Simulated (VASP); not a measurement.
NdH2:

```
CELL_PARAMETERS angstrom
0.00000 2.73500 2.73500
2.73500 0.00000 2.73500
2.73500 2.73500 0.00000
ATOMIC_POSITIONS crystal
Nd 0.00000 0.00000 0.00000
H 0.75000 0.75000 0.75000
H 0.25000 0.25000 0.25000
```

```yaml
Program: VASP 6.6.1
Task: single point
Functional: PBE
Potentials_or_basis: VASP PAW PBE potentials, release 64 (Nd, H)
Cutoff: 520 eV
k_mesh: 8 × 8 × 8
Occupations: fermi-dirac, width 0.05 eV
Spin: collinear spin, ferromagnetic start
Starting_moments: "[3.0, 0.0, 0.0] μB"
```

On this cell: pressure 1.4 GPa; largest force zero by symmetry; net moment 3.79 μB per cell; site moments Nd +3.17; H -0.02 μB; band gap on the k mesh none (metal or under the smearing width).

The same run follows on a disturbed copy (atoms moved at random, drawn with an rms of 0.05 Å):

```xyz
3
Lattice="0.0000 2.7350 2.7350 2.7350 0.0000 2.7350 2.7350 2.7350 0.0000" Properties=species:S:1:pos:R:3 pbc="T T T"
Nd   -0.0049   -0.0030    0.0037
H     4.1463    4.0982    4.0608
H     1.4107    1.3428    1.4253
```

**Question.** What does the disturbed cell give?

**Answer.** The energy (extrapolated to zero smearing) moves by +5.4 meV/atom; pressure 1.6 GPa; largest force 0.277 eV/Å; net moment 3.79 μB per cell; site moments Nd +3.17; H -0.02 μB; band gap on the k mesh none (metal or under the smearing width).

Forces on the atoms (eV/Å):
```
Nd   0.258 -0.096  0.030
H   -0.125  0.009  0.170
H   -0.133  0.087 -0.200
```

Stress tensor (GPa, compression positive):
```
 1.54 -1.31  0.28
-1.31  1.59 -0.02
 0.28 -0.02  1.53
```

Caveats: the magnetic or orbital state may not be the lowest; spin-orbit coupling is left out, which moves the levels of the heavy elements; without U or exact exchange the f levels are misplaced, which can close gaps and shift moments and volumes.

Of two timed runs behind this (PBE single point; inputs of 3 atoms), the shorter took 48 s of wall time and the longer 6.2 min, on one MPI rank of AMD EPYC 9R45 (Zen 5). Launch command: `mpirun -np 1 vasp_std > vasp.out`. The hosts were shared with other jobs.
